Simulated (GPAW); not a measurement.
# CdO (Monteponite) (Fm-3m) in GPAW: notebook, part 2 of 2

GPAW 26.7.0.

### 3 Single point, GLLB-SC (atoms moved at random, drawn with an rms of 0.05 Å)

Input file run.py:

```python
from ase import Atoms
from ase.dft.bandgap import bandgap
from ase.io import write
from gpaw import GPAW, PW

atoms = Atoms(['Cd', 'O'],
              cell=[[0.0, 2.3495, 2.3495],
                    [2.3495, 0.0, 2.3495],
                    [2.3495, 2.3495, 0.0]],
              scaled_positions=[[0.004463, -0.009537, -0.001418],
                                [0.49245, 0.497732, 0.502372]],
              pbc=True)

calc = GPAW(mode=PW(550),
            xc='GLLBSC',
            kpts={'size': (8, 8, 8), 'gamma': True},
            occupations={'name': 'fermi-dirac', 'width': 0.01},
            nbands=18,
            convergence={'density': 1e-05, 'energy': 1e-05},
            maxiter=150,
            txt='gpaw.txt')
atoms.calc = calc
energy = atoms.get_potential_energy()
calc.write('gs.gpw')
write('result.traj', atoms)
print('Fermi level:', round(calc.get_fermi_level(), 4), 'eV')
print(f'Gap: {bandgap(calc)[0]:.4f} eV, direct: {bandgap(calc, direct=True)[0]:.4f} eV')
```

Potentials or basis: the program's PAW data sets (release 1.2.1) made for this functional, pw.

Launch:

```
> OMP_NUM_THREADS=1 python run.py
```

gpaw.txt:

```text
___ ___ ___ _ _ _
 |   |   |_  | | | |
 | | | | | . | | | |
 |__ |  _|___|_____|  26.7.0
 |___|_|

Input parameters:
  convergence: {density: 1e-05,
                energy: 1e-05}
  kpts: {gamma: True,
         size: (8, 8, 8)}
  maxiter: 150
  mode: {ecut: 550.0,
         name: pw}
  nbands: 18
  occupations: {name: fermi-dirac,
                width: 0.01}
  xc: GLLBSC

System changes: positions, numbers, cell, pbc, initial_charges, initial_magmoms

Initialize ...

species:
  Cd:
    name:    Cadmium
    Z:       48.0
    valence: 12
    core:    36
    charge:  0.0  # [|e|]
    compensation charges:
      type: gauss
      rc: 0.38  # [Å]
      lmax: 2
    cutoffs:
      filter: 2.12  # [Å]
      core: 2.62  # [Å]
    projectors
    | kind |    occ | energy [eV] | rcut [Å] |
    |------|--------|-------------|----------|
    |   5s |  2.000 |      -8.047 |    1.191 |
    |   5p |  0.000 |      -3.235 |    1.228 |
    |   4d | 10.000 |     -14.478 |    1.164 |
    |    s |        |      19.165 |    1.191 |
    |    p |        |      23.976 |    1.228 |
    |    d |        |      12.733 |    1.164 |

    Using partial waves for Cd as LCAO basis

  O:
    name:    Oxygen
    Z:       8.0
    valence: 6
    core:    2
    charge:  0.0  # [|e|]
    compensation charges:
      type: gauss
      rc: 0.21  # [Å]
      lmax: 2
    cutoffs:
      filter: 1.17  # [Å]
      core: 0.83  # [Å]
    projectors
    | kind |    occ | energy [eV] | rcut [Å] |
    |------|--------|-------------|----------|
    |   2s |  2.000 |     -28.986 |    0.688 |
    |   2p |  4.000 |     -13.358 |    0.598 |
    |    s |        |      -1.774 |    0.688 |
    |    p |        |      13.853 |    0.598 |
    |    d |        |       0.000 |    0.619 |

    Using partial waves for O as LCAO basis

Reference energy: -154135.689660  # eV

Spin-paired calculation

Convergence criteria:
 Maximum [total energy] change in last 3 cyles: 1e-05 eV / valence electron
 Maximum integral of absolute [dens]ity change: 1e-05 electrons / valence electron
 Maximum integral of absolute [eigenst]ate change: 4e-08 eV^2 / valence electron
 Maximum number of scf [iter]ations: 150
 (Square brackets indicate name in SCF output, whereas a 'c' in
 the SCF output indicates the quantity has converged.)

Symmetries present (total): 1

  ( 1  0  0)
  ( 0  1  0)
  ( 0  0  1)

512 k-points: 8 x 8 x 8 Monkhorst-Pack grid + [1/16,1/16,1/16]
260 k-points in the irreducible part of the Brillouin zone
       k-points in crystal coordinates                weights
   0:     0.00000000    0.00000000    0.00000000          1/512
   1:     0.00000000    0.00000000    0.12500000          2/512
   2:     0.00000000    0.00000000    0.25000000          2/512
   3:     0.00000000    0.00000000    0.37500000          2/512
   4:     0.00000000    0.00000000    0.50000000          1/512
   5:     0.00000000    0.12500000   -0.37500000          2/512
   6:     0.00000000    0.12500000   -0.25000000          2/512
   7:     0.00000000    0.12500000   -0.12500000          2/512
   8:     0.00000000    0.12500000    0.00000000          2/512
   9:     0.00000000    0.12500000    0.12500000          2/512
          ...
 259:     0.50000000    0.50000000    0.50000000          1/512

Wave functions: Plane wave expansion
  Cutoff energy: 550.000 eV
  Number of coefficients (min, max): 740, 775
  Pulay-stress correction: 0.000000 eV/Ang^3 (de/decut=0.000000)
  Using FFTW library
  ScaLapack parameters: grid=1x1, blocksize=None
  Wavefunction extrapolation:
    Improved wavefunction reuse through dual PAW basis

Occupation numbers: Fermi-Dirac:
  width: 0.0100  # eV

Eigensolver
   Davidson(niter=2)

Densities:
  Coarse grid: 18*18*18 grid
  Fine grid: 36*36*36 grid
  Total Charge: 0.000000

Density mixing:
  Method: separate
  Backend: msr1
  Linear mixing parameter: 0.05
  old densities: 10
  Width of damping distribution: 1.1
  Damping of long wavelength oscillations: 20

Hamiltonian:
  XC and Coulomb potentials evaluated on a 36*36*36 grid
  Using the GLLBSC Exchange-Correlation functional
  External potential:
    NoExternalPotential

XC parameters: GLLBSC functional being used consists of
  -----------------------------------------------------------------------
  | Weight | Module     | Description                                   |
  -----------------------------------------------------------------------
  |  1.000 | SCREENING  | GGA_X_PBE_SOL with 2 nearest neighbor stencil |
  |  1.000 | RESPONSE   | eps=0.0500 eV                                 |
  |  1.000 | XC         | GGA_C_PBE_SOL with 2 nearest neighbor stencil |
  -----------------------------------------------------------------------

Number of atoms: 2
Number of atomic orbitals: 13
Number of bands in calculation: 18
Number of valence electrons: 18
Bands to converge: occupied

... initialized

Initializing position-dependent things.

Density initialized from atomic densities
Creating initial wave functions:
  13 bands from LCAO basis set
  5 bands from random numbers

               O

       Cd

Atomic positions and initial magnetic moments

Positions:
   0 Cd    -0.025739    0.007154   -0.011921    ( 0.0000,  0.0000,  0.0000)
   1 O      2.349744    2.337334    2.326433    ( 0.0000,  0.0000,  0.0000)

Unit cell:
           periodic     x           y           z      points  spacing
  1. axis:    yes    0.000000    2.349500    2.349500    18     0.1507
  2. axis:    yes    2.349500    0.000000    2.349500    18     0.1507
  3. axis:    yes    2.349500    2.349500    0.000000    18     0.1507

  Lengths:   3.322695   3.322695   3.322695
  Angles:   60.000000  60.000000  60.000000

Effective grid spacing dv^(1/3) = 0.1645

iter:   1   -12.179357
iter:   2   -10.881664   -1.23  -0.95
iter:   3    -8.387977   -1.36  -0.97
iter:   4    -8.299225   -2.17  -1.43
iter:   5    -9.466595   -1.43  -1.52
iter:   6    -8.243385   -1.81  -1.45
iter:   7    -8.265308   -3.37  -2.21
iter:   8    -8.355196   -3.69  -2.23
iter:   9    -8.309815   -4.66  -2.80
iter:  10    -8.318862   -4.92  -2.76
iter:  11    -8.327862   -5.09  -3.10
iter:  12    -8.328508   -6.45  -3.93
iter:  13    -8.328640   -8.16c -4.51
iter:  14    -8.328706   -9.18c -5.07c
iter:  15    -8.328574c  -9.59c -4.92
iter:  16    -8.328537c -10.39c -5.57c

Converged after 16 iterations.

Dipole moment: (0.417256, -0.112207, 0.200415) |e|*Ang

Energy contributions relative to reference atoms: (reference = -154135.689660)

Kinetic:        +49.476763
Potential:      -43.551053
External:        +0.000000
XC:             -14.473400
Entropy (-ST):   -0.000000
Local:           +0.219152
SIC:             +0.000000
--------------------------
Free energy:     -8.328537
Extrapolated:    -8.328537

GLLBSC response reference energy: 3.79711 eV (from HOMO)

Showing only first 2 kpts
 Kpt  Band  Eigenvalues  Occupancy
  0     7      2.53751    2.00000
  0     8      2.53857    2.00000
  0     9      4.11942    0.00000
  0    10     19.77453    0.00000

  1     7      2.73638    2.00000
  1     8      2.73797    2.00000
  1     9      5.28590    0.00000
  1    10     17.89874    0.00000

Fermi level: 3.96772

Gap: 0.322 eV
Transition (v -> c):
  (s=0, k=226, n=8, [0.50, 0.00, 0.00]) -> (s=0, k=0, n=9, [0.00, 0.00, 0.00])
Direct/indirect transitions are different
Direct gap: 1.581 eV
Transition at: (s=0, k=0, n=8, [0.00, 0.00, 0.00])
Writing to gs.gpw (mode='')
```

stdout:

```text
Fermi level: 3.9677 eV
Gap: 0.3222 eV, direct: 1.5808 eV
```

The run converged, but some of its settings lie outside the range that counts as converged, so its numbers aren't taken as properties of the crystal.

Results:

```yaml
Band_gap_on_the_k_mesh_Kohn-Sham_part_alone: 0.32 eV, indirect (least direct gap 1.58 eV)
```

Caveat: a model potential gives levels but no total energy.

### 4 Eps q, GLLB-SC (atoms moved at random, drawn with an rms of 0.05 Å)

Input file run.py:

```python
import numpy as np
from ase import Atoms
from ase.dft.bandgap import bandgap
from ase.io import write
from gpaw import GPAW, PW
from gpaw.response.df import DielectricFunction

atoms = Atoms(['Cd', 'O'],
              cell=[[0.0, 2.3495, 2.3495],
                    [2.3495, 0.0, 2.3495],
                    [2.3495, 2.3495, 0.0]],
              scaled_positions=[[0.004463, -0.009537, -0.001418],
                                [0.49245, 0.497732, 0.502372]],
              pbc=True)

calc = GPAW(mode=PW(550),
            xc='GLLBSC',
            kpts={'size': (8, 8, 8), 'gamma': True},
            occupations={'name': 'fermi-dirac', 'width': 0.001},
            nbands=18,
            convergence={'density': 1e-06},
            maxiter=150,
            txt='gpaw.txt')
atoms.calc = calc
energy = atoms.get_potential_energy()
calc.write('gs.gpw')
write('result.traj', atoms)
print('Fermi level:', round(calc.get_fermi_level(), 4), 'eV')
print(f'Gap: {bandgap(calc)[0]:.4f} eV, direct: {bandgap(calc, direct=True)[0]:.4f} eV')

dense = calc.fixed_density(kpts={'size': (13, 13, 13), 'gamma': True},
                           nbands=35, convergence={'bands': 29},
                           update_fermi_level=True, txt='dense.txt')
dense.write('dense.gpw', mode='all')

df = DielectricFunction('dense.gpw', frequencies=np.array([0.0]), hilbert=False, eta=0.001,
                        ecut=60, nbands=29, txt='df.txt')
for q_c in [[0.0769230769, 0.0, 0.0], [0.1538461538, 0.0, 0.0], [0.2307692308, 0.0, 0.0], [0.3076923077, 0.0, 0.0], [0.4615384615, 0.0, 0.0], [0.6923076923, 0.0, 0.0], [0.9230769231, 0.0, 0.0], [0.0769230769, 0.0769230769, 0.0769230769], [0.1538461538, 0.1538461538, 0.1538461538], [0.2307692308, 0.2307692308, 0.2307692308], [0.3076923077, 0.3076923077, 0.3076923077], [0.4615384615, 0.4615384615, 0.4615384615], [0.6923076923, 0.6923076923, 0.6923076923], [0.9230769231, 0.9230769231, 0.9230769231]]:
    e0, e = df.get_dielectric_function(xc='RPA', q_c=q_c, filename=None)
    q = np.linalg.norm(2 * np.pi * np.array(q_c) @ atoms.cell.reciprocal())
    print(q_c, f'|q| = {q:.4f} 1/A: eps {e0[0].real:.4f} without, {e[0].real:.4f} with local fields')
```

Potentials or basis: the program's PAW data sets (release 1.2.1) made for this functional, pw.

Launch:

```
> OMP_NUM_THREADS=1 python run.py
```

gpaw.txt:

```text
___ ___ ___ _ _ _
 |   |   |_  | | | |
 | | | | | . | | | |
 |__ |  _|___|_____|  26.7.0
 |___|_|

Input parameters:
  convergence: {density: 1e-06}
  kpts: {gamma: True,
         size: (8, 8, 8)}
  maxiter: 150
  mode: {ecut: 550.0,
         name: pw}
  nbands: 18
  occupations: {name: fermi-dirac,
                width: 0.001}
  xc: GLLBSC

System changes: positions, numbers, cell, pbc, initial_charges, initial_magmoms

Initialize ...

species:
  Cd:
    name:    Cadmium
    Z:       48.0
    valence: 12
    core:    36
    charge:  0.0  # [|e|]
    compensation charges:
      type: gauss
      rc: 0.38  # [Å]
      lmax: 2
    cutoffs:
      filter: 2.12  # [Å]
      core: 2.62  # [Å]
    projectors
    | kind |    occ | energy [eV] | rcut [Å] |
    |------|--------|-------------|----------|
    |   5s |  2.000 |      -8.047 |    1.191 |
    |   5p |  0.000 |      -3.235 |    1.228 |
    |   4d | 10.000 |     -14.478 |    1.164 |
    |    s |        |      19.165 |    1.191 |
    |    p |        |      23.976 |    1.228 |
    |    d |        |      12.733 |    1.164 |

    Using partial waves for Cd as LCAO basis

  O:
    name:    Oxygen
    Z:       8.0
    valence: 6
    core:    2
    charge:  0.0  # [|e|]
    compensation charges:
      type: gauss
      rc: 0.21  # [Å]
      lmax: 2
    cutoffs:
      filter: 1.17  # [Å]
      core: 0.83  # [Å]
    projectors
    | kind |    occ | energy [eV] | rcut [Å] |
    |------|--------|-------------|----------|
    |   2s |  2.000 |     -28.986 |    0.688 |
    |   2p |  4.000 |     -13.358 |    0.598 |
    |    s |        |      -1.774 |    0.688 |
    |    p |        |      13.853 |    0.598 |
[... 83 lines left out ...]
Number of bands in calculation: 18
Number of valence electrons: 18
Bands to converge: occupied

... initialized

Initializing position-dependent things.

Density initialized from atomic densities
Creating initial wave functions:
  13 bands from LCAO basis set
  5 bands from random numbers

               O

       Cd

Atomic positions and initial magnetic moments

Positions:
   0 Cd    -0.025739    0.007154   -0.011921    ( 0.0000,  0.0000,  0.0000)
   1 O      2.349744    2.337334    2.326433    ( 0.0000,  0.0000,  0.0000)

Unit cell:
           periodic     x           y           z      points  spacing
  1. axis:    yes    0.000000    2.349500    2.349500    18     0.1507
  2. axis:    yes    2.349500    0.000000    2.349500    18     0.1507
  3. axis:    yes    2.349500    2.349500    0.000000    18     0.1507

  Lengths:   3.322695   3.322695   3.322695
  Angles:   60.000000  60.000000  60.000000

Effective grid spacing dv^(1/3) = 0.1645

iter:   1   -12.179357
iter:   2   -10.881664   -1.23  -0.95
iter:   3    -8.387977   -1.36  -0.97
iter:   4    -8.299227   -2.17  -1.43
iter:   5    -9.466843   -1.43  -1.52
iter:   6    -8.243400   -1.81  -1.45
iter:   7    -8.265275   -3.37  -2.21
iter:   8    -8.355216   -3.69  -2.23
iter:   9    -8.309815   -4.66  -2.80
iter:  10    -8.318854   -4.92  -2.76
iter:  11    -8.327861   -5.09  -3.10
iter:  12    -8.328507   -6.45  -3.93
iter:  13    -8.328640c  -8.16c -4.51
iter:  14    -8.328706c  -9.18c -5.07
iter:  15    -8.328574c  -9.59c -4.92
iter:  16    -8.328537c -10.39c -5.57
iter:  17    -8.328554c -10.79c -5.85
iter:  18    -8.328552c -12.40c -6.79c

Converged after 18 iterations.

Dipole moment: (0.417256, -0.112207, 0.200415) |e|*Ang

Energy contributions relative to reference atoms: (reference = -154135.689660)

Kinetic:        +49.475786
Potential:      -43.550181
External:        +0.000000
XC:             -14.473301
Entropy (-ST):   -0.000000
Local:           +0.219143
SIC:             +0.000000
--------------------------
Free energy:     -8.328552
Extrapolated:    -8.328552

GLLBSC response reference energy: 3.79715 eV (from HOMO)

Showing only first 2 kpts
 Kpt  Band  Eigenvalues  Occupancy
  0     7      2.53747    2.00000
  0     8      2.53853    2.00000
  0     9      4.11941    0.00000
  0    10     19.77453    0.00000

  1     7      2.73634    2.00000
  1     8      2.73792    2.00000
  1     9      5.28588    0.00000
  1    10     17.89874    0.00000

Fermi level: 4.05155

Gap: 0.322 eV
Transition (v -> c):
  (s=0, k=226, n=8, [0.50, 0.00, 0.00]) -> (s=0, k=0, n=9, [0.00, 0.00, 0.00])
Direct/indirect transitions are different
Direct gap: 1.581 eV
Transition at: (s=0, k=0, n=8, [0.00, 0.00, 0.00])
Writing to gs.gpw (mode='')
```

stdout:

```text
Fermi level: 4.0515 eV
Gap: 0.3223 eV, direct: 1.5809 eV
[0.0769230769, 0.0, 0.0] |q| = 0.1782 1/A: eps 5.0048 without, 4.8664 with local fields
[0.1538461538, 0.0, 0.0] |q| = 0.3563 1/A: eps 4.5207 without, 4.3232 with local fields
[0.2307692308, 0.0, 0.0] |q| = 0.5345 1/A: eps 4.0004 without, 3.7605 with local fields
[0.3076923077, 0.0, 0.0] |q| = 0.7126 1/A: eps 3.5236 without, 3.2625 with local fields
[0.4615384615, 0.0, 0.0] |q| = 1.0689 1/A: eps 2.7610 without, 2.5277 with local fields
[0.6923076923, 0.0, 0.0] |q| = 1.6034 1/A: eps 2.0263 without, 1.8625 with local fields
[0.9230769231, 0.0, 0.0] |q| = 2.1378 1/A: eps 1.6020 without, 1.4921 with local fields
[0.0769230769, 0.0769230769, 0.0769230769] |q| = 0.1782 1/A: eps 5.0049 without, 4.8666 with local fields
[0.1538461538, 0.1538461538, 0.1538461538] |q| = 0.3563 1/A: eps 4.5210 without, 4.3236 with local fields
[0.2307692308, 0.2307692308, 0.2307692308] |q| = 0.5345 1/A: eps 4.0006 without, 3.7608 with local fields
[0.3076923077, 0.3076923077, 0.3076923077] |q| = 0.7126 1/A: eps 3.5236 without, 3.2627 with local fields
[0.4615384615, 0.4615384615, 0.4615384615] |q| = 1.0689 1/A: eps 2.7609 without, 2.5278 with local fields
[0.6923076923, 0.6923076923, 0.6923076923] |q| = 1.6034 1/A: eps 2.0262 without, 1.8624 with local fields
[0.9230769231, 0.9230769231, 0.9230769231] |q| = 2.1378 1/A: eps 1.6019 without, 1.4921 with local fields
```

Results:

```
Band gap on the k mesh, Kohn-Sham part alone : 0.32 eV, indirect (least direct gap 1.58 eV)
```

Caveat: a model potential gives levels but no total energy; response on these states lacks terms of the Hamiltonian; an odd mesh through Γ misses points on the zone boundary, where band edges often lie.
